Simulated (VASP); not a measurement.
Here is a VASP 6.6.1 calculation.

File INCAR:

```
SYSTEM = Si11C12
PREC = Accurate
ENCUT = 450
EDIFF = 1E-5
ISMEAR = 0
SIGMA = 0.03
LREAL = Auto
LASPH = .True.
NELM = 120
ALGO = Normal
ISIF = 2
LWAVE = .False.
LCHARG = .False.
ISPIN = 2
MAGMOM = 0 0 0 0 0 0 0 0 0 0 0 0.25 0.25 0.25 0 0 0 0 0 0.25 0 0 0
LORBIT = 11
NUPDOWN = 1
GGA = PS
NBANDS = 67
NELECT = 93.0
ISYM = 0
KPAR = 4
```

File KPOINTS:

```
Automatic mesh
0
Gamma
  2 3 3
  0 0 0
```

The input POSCAR:

```
Si11C12                                 
1.0
    0.0000000000      6.5370000000      6.5370000000
    4.3580000000      0.0000000000      4.3580000000
    4.3580000000      4.3580000000      0.0000000000
  Si              C             
    11    12
Direct
     0.0018439639697458    0.9979965612098149    0.5002950212974976
     0.0017910721763911    0.4980978851507720    0.0006383656385668
     0.0016816957246531    0.4985638855152474    0.5014850497405799
     0.3313434493720818    0.0005442569572435    0.0023644942322182
     0.3336894944863709    0.9996414003867560    0.5011869306276981
     0.3335949516311539    0.4995069810940725    0.0016809060920721
     0.3337087447833337    0.4991731844639653    0.5012365186759048
     0.6725628032716026    0.9968443383508735    0.9988176467920187
     0.6690695385537814    0.9984652739460366    0.5003606217175200
     0.6689935718992588    0.4982665187671366    0.0008342811909781
     0.6689937322671028    0.4981825811268469    0.5003932709589058
     0.0891327321473978    0.1329894131843245    0.1351350579338208
     0.0907628091435442    0.1322120449412107    0.5988536522272271
     0.0907179986800502    0.5964824229180081    0.1350528981608561
     0.0840674578048526    0.6238911785406763    0.6265620837007309
     0.4224620014115352    0.1210773290773651    0.1228665995990006
     0.4170137393007875    0.1237725303469575    0.6278904049911778
     0.4169177691061369    0.6261178597503578    0.1258901836672995
     0.4189483061276987    0.6232348693031320    0.6252895372660847
     0.7288345566399709    0.1354412123259518    0.1375906187825774
     0.7520254853948258    0.1232075100351082    0.6252281313540251
     0.7519019098132240    0.6232845949419206    0.1254895526015290
     0.7510042162945059    0.6242221676662135    0.6266061727517204
```

Potentials or basis: VASP PAW PBE potentials, release 64 (Si, C).

Run with:

```console
$ cat potpaw_PBE.64/Si/POTCAR potpaw_PBE.64/C/POTCAR > POTCAR
$ mpirun -np 4 vasp_std > vasp.out
```

(1) Estimate the largest force.

## Answers

(1) 0.382 eV/Å.

Caveat: the k mesh is coarse (spacing up to 0.42 Å⁻¹), so the values aren't converged; the PAW data sets were made with another functional, which shifts forces and pressure a little; the total moment is fixed, so each spin has its own Fermi level.

Run time: the PBEsol single point behind this (23 atoms in its input) took 2.7 min of wall time on 4 MPI ranks of Intel Xeon Platinum 8488C (Sapphire Rapids). The host was shared with other jobs, which can slow a run.
